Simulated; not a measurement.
The system is YN.

```
CELL_PARAMETERS angstrom
0.00000 2.64799 2.64799
2.64799 0.00000 2.64799
2.64799 2.64799 0.00000
ATOMIC_POSITIONS crystal
Y 0.00000 0.00000 0.00000
N 0.25000 0.25000 0.25000
```

The cell comes from a database or a generator and needn't be the stable form of this composition.

Base run:

- Program: an electronic-structure code
- Functional: PBEsol
- Potentials or basis: built-in PAW
- Cutoff: 420 eV (not typed: the program's choice for these potentials)
- k mesh: 7 × 7 × 7
- Occupations: fermi-dirac, width 0.05 eV
- Spin: spin-orbit coupling, no magnetisation

Its results: band gap on the k mesh 2.01 eV, indirect (least direct gap 2.28 eV); pressure -4.4 GPa.

Task: After a change of settings the same cell gave: band gap on the k mesh 2.03 eV, indirect (least direct gap 2.25 eV); pressure -7.1 GPa. Which change was it?
A. functional from PBEsol to LDA
B. k mesh from 7 × 7 × 7 to 9 × 9 × 9; spin from spin-orbit coupling, no magnetisation to no spin polarisation; potential files from those of the base run to others of the same set
C. functional from PBEsol to PBE

Result: A.

LDA binds more tightly than PBEsol, so the same cell stands under less pressure.

Caveats: the k mesh misses the band edges, so the gap on the mesh is wider than the one along the path; the PAW data sets come from PBE, with cores solved anew for the run's functional, which leaves a small shift of forces and pressure.

Wall times with 2 atoms in the input: PBEsol band structure, 2.9 s; PBE band structure with spin-orbit coupling, 8.6 s; LDA band structure with spin-orbit coupling, 8.9 s; PBEsol band structure with spin-orbit coupling, 12 s. They ran on 2 threads of Arm Neoverse V1. Each time covers all that its run computed. The hosts were shared, and the program was a development build.
